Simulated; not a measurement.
Crystal: VO2.

```xyz
12
Lattice="5.4365 0.0000 0.0000 0.0000 4.5050 0.0000 -2.0368 0.0000 5.0376" Properties=species:S:1:pos:R:3 pbc="T T T"
V     0.8552    0.0190    1.2351
V     3.5629    2.2715    1.2837
V     2.5445    4.4860    3.8025
V    -0.1632    2.2335    3.7540
O     1.9734    1.3453    0.5085
O     2.4447    3.5978    2.0103
O     1.4263    3.1596    4.5291
O     0.9550    0.9072    3.0274
O    -1.2905    3.5964    4.5386
O     3.6718    1.3439    3.0178
O     4.6902    0.9086    0.4990
O    -0.2721    3.1611    2.0198
```

The cell is a database's computed one.

- Program: an electronic-structure code
- Task: relaxation of cell and atoms
- Functional: BLYP
- Dispersion: D3(BJ)
- Potentials or basis: built-in PAW
- Cutoff: 420 eV (not typed: the program's choice for these potentials)
- k mesh: 5 × 6 × 5
- Occupations: fermi-dirac, width 0.05 eV
- Spin: collinear spin, ferromagnetic start
- Starting moments: [2.0, 2.0, 2.0, 2.0, 0.0, 0.0, 0.0, 0.0, 0.0, 0.0, 0.0, 0.0] μB

At the start: volume 10.28 Å³/atom.

How do energy, volume and symmetry change on relaxing?

It ends after 10 steps and the volume is 9.84 Å³/atom (-4.3 %); space group P4_2/mnm (No. 136, to 0.05 Å); moment 3.99 μB per cell.

Step by step:
| step | energy change (eV) | largest force (eV/Å) | volume (Å³) |
| --- | --- | --- | --- |
| 1 | 0.0000 | 0.2636 | 123.38 |
| 2 | -0.4439 | 0.4939 | 120.13 |
| 3 | -0.5652 | 0.1617 | 116.86 |
| 4 | -0.5760 | 0.0790 | 118.04 |
| 5 | -0.5764 | 0.0316 | 118.20 |
| 6 | -0.5769 | 0.0298 | 118.23 |
| 7 | -0.5795 | 0.0067 | 118.20 |
| 8 | -0.5664 | 0.0069 | 118.20 |
| 9 | -0.5674 | 0.0027 | 118.11 |
| 10 | -0.5671 | 0.0027 | 118.11 |

Final structure:
```cif
data_structure
_symmetry_space_group_name_H-M 'P 1'
_symmetry_Int_Tables_number 1
_cell_length_a 5.3718
_cell_length_b 4.5585
_cell_length_c 5.3718
_cell_angle_alpha 90.000
_cell_angle_beta 116.123
_cell_angle_gamma 90.000
_cell_volume 118.11
loop_
_atom_site_label
_atom_site_type_symbol
_atom_site_fract_x
_atom_site_fract_y
_atom_site_fract_z
_atom_site_occupancy
V1 V 0.25003 0.99989 0.25031 1
V2 V 0.74997 0.49989 0.24969 1
V3 V 0.74997 0.00011 0.74969 1
V4 V 0.25003 0.50011 0.75031 1
O1 O 0.39960 0.29918 0.10047 1
O2 O 0.60040 0.79918 0.39953 1
O3 O 0.60040 0.70082 0.89953 1
O4 O 0.39960 0.20082 0.60047 1
O5 O 0.10037 0.79929 0.89971 1
O6 O 0.89963 0.29929 0.60029 1
O7 O 0.89963 0.20071 0.10029 1
O8 O 0.10037 0.70071 0.39971 1
```

Caveat: the plane-wave basis is chosen anew once the cell has moved, so the energies of steps on either side of that aren't comparable; the pressure holds a Pulay correction of +1.0 GPa for the finite cutoff; pairwise dispersion overbinds metals, which lowers pressure and volume; the PAW data sets come from PBE, with cores solved anew for the run's functional, which leaves a small shift of forces and pressure.

The BLYP+D3(BJ) cell relaxation behind this (12 atoms in its input) took 5.9 min on 4 threads of Intel Xeon at 2.5 GHz (Skylake/Cascade Lake), with a peak memory of 1 GiB. Launch command: `dft run input.yaml --threads 4 --pin off --max-ram 11264MiB --backend cpu --events-out ev --progress --plain --runs-dir out`. The host was shared, and the program was a development build.
